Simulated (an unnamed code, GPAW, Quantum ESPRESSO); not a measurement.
# Sn2Pt: programs and potentials compared

```
Pt Sn
1.0
     0.00000    3.21250    3.21250
     3.21250    0.00000    3.21250
     3.21250    3.21250    0.00000
Pt Sn
1 2
Direct
  0.00000 0.00000 0.00000
  0.75000 0.75000 0.75000
  0.25000 0.25000 0.25000
```

Alike in all runs: task band structure; functional PBEsol; k mesh 7 × 7 × 7; occupations fermi-dirac, width 0.05 eV; no spin polarisation; no spin-orbit coupling. Pressure is positive in compression and, in plane waves, holds the error of the finite cutoff, which the unnamed code's Pulay term estimates and takes out.

| program and potentials | plane-wave cutoff (eV) | notes | pressure (GPa) |
| --- | --- | --- | --- |
| Quantum ESPRESSO, GBRV 1.5 PBEsol | 925 | 14.67 valence electrons an atom on average | 1.31 |
| Quantum ESPRESSO, PseudoDojo 0.4.1 SR PBEsol standard | 1143 | 15.33 valence electrons an atom on average | 2.00 |
| GPAW, PAW data sets generated for this functional | 600 | 14.67 valence electrons an atom on average | 1.31 |
| Quantum ESPRESSO, PseudoDojo 0.4 SR PBEsol stringent | 1388 | 20.67 valence electrons an atom on average | ? |
| unnamed code, PAW datasets made for the crystal | 260 | 12.67 valence electrons an atom on average | 1.69 |
| unnamed code, all-electron LAPW, scalar-relativistic | - | - | 1.69 |

Q: Estimate from the other rows what the run with Quantum ESPRESSO, PseudoDojo 0.4 SR PBEsol stringent gave.

A: Pressure 1.89 GPa. The other rows, which needn't bracket it: pressure 1.31 to 2.00.

Wall times with 3 atoms in the input: PBEsol band structure in the unnamed code (2 runs), 11 to 16 s each on 2 threads. They ran on Arm Neoverse V1 or Arm Neoverse V2. The times give a sense of scale. The hosts were shared, and the unnamed code was a development build. Quantum ESPRESSO was version 7.5.
